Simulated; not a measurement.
## LiAlH4: Quadrupolar parameters

The cell is a Materials Project structure (computed, not necessarily an observed phase), taken as it stands.

Space group Pnma (No. 62); a = 6.5511, b = 5.4027, c = 6.7764 Å.

```csv
site,Wyckoff,site symmetry,x,y,z
Li,4c,.m.,0.2460,0.2500,0.2471
Al,4c,.m.,0.5089,0.2500,0.8269
H9,4c,.m.,0.3029,0.2500,0.9637
H13,4c,.m.,0.7122,0.2500,0.9661
H17,8d,1,0.4927,0.0147,0.2917
```

One atom of each set is listed.

All values are calculated (DFT, PBE, plane waves and PAW, scalar-relativistic, 420 eV cutoff, Γ-centred 4×5×4 k-points, Fermi–Dirac smearing 0.02 eV), not measured.

Conventions: |V_zz| ≥ |V_yy| ≥ |V_xx|, η = (V_xx − V_yy)/V_zz, C_Q = eQV_zz/h.

⁷Li: I = 3/2, Q = -40.10 mb; 27Al: I = 5/2, Q = 146.6 mb; 2H: I = 1, Q = 2.858 mb. Nuclear quadrupole moments: year-2017 set (Pyykkö).

| site | atoms | first shell | V_zz (10²¹ V/m²) | η | C_Q (MHz) |
| --- | --- | --- | --- | --- | --- |
| Li | 4 | 6 H at 1.96–2.11 Å | 0.068 | 0.91 | -0.065 |
| Al | 4 | 4 H at 1.63–1.64 Å | 1.26 | 0.35 | 4.47 |
| H9 | 4 | 1 Al at 1.64 Å, 1 Li at 1.96 Å, angle 135°; also 3 Al at 2.76–3.29 Å, 2 Li at 3.09 Å | 0.96 | 0.16 | 0.066 |
| H13 | 4 | 1 Al at 1.63 Å, 1 Li at 1.96 Å, angle 132°; also 1 Al at 2.78 Å, 2 Li at 3.08 Å | 0.95 | 0.17 | 0.066 |
| H17 | 8 | 1 Al at 1.64 Å, 2 Li at 2.08–2.11 Å | 0.86 | 0.21 | 0.059 |

At H9 and H13 V_zz points along the shorter of its two bonds, to Al (within 7°) in each case. At H17 V_zz points along its shortest bond, to Al (within 5°).

With these PAW files V_zz is typically within 2 to 3 % of all-electron values, but misses above 10 % occur on Li.

Timing: the run behind this (24 atoms in its input) needed 24 s of wall time on one thread of Arm Neoverse V1. Launch command: `dft run input.yaml --threads 1 --pin off --max-ram 2560MiB --backend cpu --events-out ev --progress --plain --runs-dir out`. The host was shared with other jobs. The program was a development build.
